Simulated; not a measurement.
A run of the program:

File input.yaml:

```yaml
crystal:
  lattice:
    - [3.009994, 0.0, 0.0]
    - [0.0, 1.53077, 4.116072]
    - [0.0, -1.53077, 4.116072]
  atoms:
    - { symbol: Mo, position: [0.0, 0.851177, 0.851177], spin: 1.0 }
    - { symbol: Cr, position: [0.5, 0.14043, 0.14043], spin: 3.0 }
    - { symbol: B, position: [0.5, 0.443643, 0.443643] }
    - { symbol: B, position: [0.0, 0.56475, 0.56475] }
kpoints:
  mp_grid: { grid: [9, 9, 9] }
scf:
  occupations: { method: fermi_dirac, width: 0.05 }
hamiltonian:
  xc: pbesol
  pseudopotentials: { kind: all_electron, lapw: { basis_error: 0.001 } }
magnetization:
  spin_polarized: true
output:
  forces: true
  stress: true
  eigenvalues: true
  populations: true
```

Potentials or basis: all-electron LAPW, scalar-relativistic.

The run is started by

```sh
$ dft run input.yaml --threads 4 --pin off --max-ram 12288MiB --backend cpu --events-out ev --progress --plain --runs-dir out
```

Hardware: 4 threads of Arm Neoverse V2, on a shared host.

Question: Estimate the wall time of this run.

Answer: Wall time 57 s on 4 threads of Arm Neoverse V2, with other jobs on the host, peak memory 0.98 GiB. Counts: scf iterations 13, plane waves 423, k points 125, bands 35.
